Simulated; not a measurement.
ThPb3:

```xyz
4
Lattice="4.8550 0.0000 0.0000 0.0000 4.8550 0.0000 0.0000 0.0000 4.8550" Properties=species:S:1:pos:R:3 pbc="T T T"
Th    0.0000    0.0000    0.0000
Pb    2.4275    2.4275    0.0000
Pb    2.4275    0.0000    2.4275
Pb    0.0000    2.4275    2.4275
```

Base run:

- Program: an electronic-structure code
- Functional: PBEsol
- Potentials or basis: all-electron LAPW, scalar-relativistic
- Cutoff: 149 eV (chosen from the basis error)
- Basis error allowed: 0.002 eV/atom
- k mesh: 6 × 6 × 6
- Occupations: fermi-dirac, width 0.05 eV
- Spin: no spin polarisation

Its results: pressure -0.9 GPa.

The run is repeated on the same cell with these changes: functional from PBEsol to r2SCAN. What comes out?

Pressure 1.6 GPa.

Of two timed runs behind this (inputs of 4 atoms), the shorter needed 20 s of wall time and the longer 24 s, on 4 threads of Intel Xeon Platinum 8375C (Ice Lake). The hosts were shared, and the program was a development build.
